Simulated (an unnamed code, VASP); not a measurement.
## ZrB: VASP and the unnamed code over several settings

```
Zr B
1.0
     0.00000    2.27754    2.27754
     2.27754    0.00000    2.27754
     2.27754    2.27754    0.00000
Zr B
1 1
Direct
  0.00000 0.00000 0.00000
  0.50000 0.50000 0.50000
```

Single points on this cell with VASP 6.6.1 and the unnamed code. Each row is one pair of runs. Alike in all rows: spin: off; k mesh: 10 × 10 × 10; smearing: fermi-dirac, width 0.05 eV; the unnamed code's potentials, cutoff: unnamed-code PAW, 420 eV.

| level | VASP's potentials, cutoff | gap on the k mesh at the Fermi level (eV), VASP | gap on the k mesh at the Fermi level (eV), the unnamed code |
| --- | --- | --- | --- |
| LDA | VASP PAW LDA potentials, release 64 (Zr_sv, B), 520 eV | none | none |
| PBE | VASP PAW PBE potentials, release 64 (Zr_sv, B), 520 eV | none | none |
| PBEsol | VASP PAW PBE potentials, release 64 (Zr_sv, B), 520 eV | none | none |

A gap of «none» marks a metal or a gap that the smearing closes.

The unnamed code was a development build.
